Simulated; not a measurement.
# NbRh under changes of volume

One of the cells (15.383 Å³/atom); the others are scaled copies at fixed shape and fractional positions:

```xyz
2
Lattice="2.8420 0.0000 0.0000 0.0000 2.8420 0.0000 0.0000 0.0000 3.8090" Properties=species:S:1:pos:R:3 pbc="T T T"
Rh    1.4210    1.4210    1.9045
Nb    0.0000    0.0000    0.0000
```

```yaml
Program: an electronic-structure code
Functional: LDA
Potentials_or_basis: all-electron LAPW, scalar-relativistic
Cutoff: 247 eV (chosen from the basis error)
Basis_error_allowed: 0.001 eV/atom
k_mesh: 9 × 9 × 7
Occupations: fermi-dirac, width 0.05 eV
Spin: no spin polarisation
```

```tsv
volume (Å³/atom)	energy over the lowest point (meV/atom)	pressure (GPa)
14.460	?	?
14.767	2.96	4.4
15.075	0.00	-1.1
15.383	6.98	-6.0
15.690	22.84	-10.4
15.998	46.66	-14.3
16.306	77.59	-17.8
```

Problem. What does the run at 14.460 Å³/atom give?

Solution. Energy over the lowest point 17.01 meV/atom; pressure 10.5 GPa.

Worked out: A Birch-Murnaghan fit of order 3 (a polynomial in V^(-2/3)) to the other rows has its minimum at 15.01 Å³/atom with B0 = V·E''(V) = 259 GPa and B' = 4.5 at fixed shape and positions, which overstates the stiffness. It gives 17.04 meV/atom at 14.460 Å³/atom, against the run's 17.01, and -dE/dV = 10.5 GPa, against 10.5.

Energies are extrapolated to zero smearing.

Run times: 7 timed runs behind this (LDA single point; inputs of 2 atoms) took 17 to 20 s of wall time each (median 19 s), on one thread of AMD EPYC 7R43 (Zen 3). Launch command: `dft run input.yaml --threads 1 --pin off --max-ram 3072MiB --backend cpu --events-out ev --progress --plain --runs-dir out`. The hosts were shared, so the times are rough. The program was a development build.
